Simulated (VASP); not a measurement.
A run of VASP 6.6.1 is set up as follows.

Contents of run.py:

```python
from ase.calculators.vasp import Vasp
from ase.dft.bandgap import bandgap
from ase.io import read

atoms = read('Sb2Au.cif')
calc = Vasp(
    directory='calc',
    xc='pbe',
    pp='PBE',
    setups='materialsproject',
    prec='Accurate',
    encut=520,
    ediff=1e-06,
    ismear=0,
    sigma=0.1,
    lreal=False,
    lasph=True,
    nelm=60,
    algo='Normal',
    isif=2,
    lwave=False,
    lcharg=False,
    kpts=[7, 7, 7],
    gamma=True,
)
atoms.calc = calc

print('energy (eV):', atoms.get_potential_energy())
print('free energy (eV):', atoms.get_potential_energy(force_consistent=True))
print('forces (eV/A):')
print(atoms.get_forces())
print('stress (eV/A^3, Voigt):', atoms.get_stress())
print('Fermi level (eV):', calc.get_fermi_level())
gap, top, bottom = bandgap(calc)
print('band gap (eV):', gap, 'from (spin, k, band)', top, 'to', bottom)
```

The input Sb2Au.cif:

```cif
data_Sb2Au
_cell_length_a 4.70650274
_cell_length_b 4.70650274
_cell_length_c 4.70650274
_cell_angle_alpha 60.00000000
_cell_angle_beta 60.00000000
_cell_angle_gamma 60.00000000
_space_group_name_H-M_alt 'P1'
_space_group_name_Hall 'P 1'
_space_group_IT_number 1
loop_
_space_group_symop_operation_xyz
'x,y,z'
loop_
_atom_site_label
_atom_site_type_symbol
_atom_site_symmetry_multiplicity
_atom_site_Wyckoff_symbol
_atom_site_fract_x
_atom_site_fract_y
_atom_site_fract_z
_atom_site_occupancy
Au1 Au 1 a 0.0000000000 0.0000000000 0.0000000000 1
Sb1 Sb 1 a 0.7500000000 0.7500000000 0.7500000000 1
Sb2 Sb 1 a 0.2500000000 0.2500000000 0.2500000000 1
```

Potentials or basis: VASP PAW PBE potentials, release 64 (Au, Sb).

Launch:

```sh
$ python run.py
```

Task: What does it give for the pressure?

Result: 9.1 GPa.

Task: What does it give for the band gap on the k mesh?

Result: None (metal or under the smearing width).

Spin-orbit coupling is left out, which matters for the levels of Au, Sb.

Cost: the PBE single point behind this (3 atoms in its input) needed 20 s of wall time on one MPI rank of Intel Xeon Platinum 8259CL (Skylake/Cascade Lake). The host was shared, so the time is rough.
